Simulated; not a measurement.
**CaF2 (Fluorite) under changes of volume**

One of the cells (13.579 Å³/atom); the others are scaled copies at fixed shape and fractional positions:

```
Ca F
1.0
     0.00000    2.73100    2.73100
     2.73100    0.00000    2.73100
     2.73100    2.73100    0.00000
Ca F
1 2
Direct
  0.00000 0.00000 0.00000
  0.75000 0.75000 0.75000
  0.25000 0.25000 0.25000
```

* Program: an electronic-structure code
* Functional: PBE
* Potentials or basis: all-electron LAPW, scalar-relativistic
* Cutoff: 260 eV (chosen from the basis error)
* Basis error allowed: 0.001 eV/atom
* k mesh: 8 × 8 × 8
* Occupations: fermi-dirac, width 0.05 eV
* Spin: no spin polarisation

| volume (Å³/atom) | energy over the lowest point (meV/atom) | pressure (GPa) | gap on the mesh (eV) |
| --- | --- | --- | --- |
| 12.764 | 28.18 | 8.3 | 7.67 |
| 13.036 | 16.00 | 6.1 | 7.54 |
| 13.308 | 7.48 | 4.0 | 7.41 |
| 13.579 | 2.26 | 2.2 | 7.29 |
| 13.851 | 0.00 | 0.5 | 7.18 |
| 14.122 | ? | ? | ? |
| 14.394 | 3.17 | -2.3 | 6.95 |

Problem. What does the run at 14.122 Å³/atom give?

Solution. Energy over the lowest point 0.39 meV/atom; pressure -1.0 GPa; gap on the mesh 7.06 eV.

Worked out: A Birch-Murnaghan fit of order 3 (a polynomial in V^(-2/3)) to the other rows has its minimum at 13.94 Å³/atom with B0 = V·E''(V) = 78 GPa and B' = 4.4. It gives 0.38 meV/atom at 14.122 Å³/atom, against the run's 0.39, and -dE/dV = -1.0 GPa, against -1.0. A straight line through the other rows of the gap, of slope -5.97 eV per unit of ln V, gives 7.06 eV, against the run's 7.06.

Energies are extrapolated to zero smearing.

A mesh can miss the band edges.

Run times: 7 timed runs behind this (PBE single point; inputs of 3 atoms) needed 6.5 to 7.6 s of wall time each (median 7.2 s), on 2 threads of AMD EPYC 7R43 (Zen 3). Launch command: `dft run input.yaml --threads 2 --pin off --max-ram 6144MiB --backend cpu --events-out ev --progress --plain --runs-dir out`. The hosts were shared, and the program was a development build.
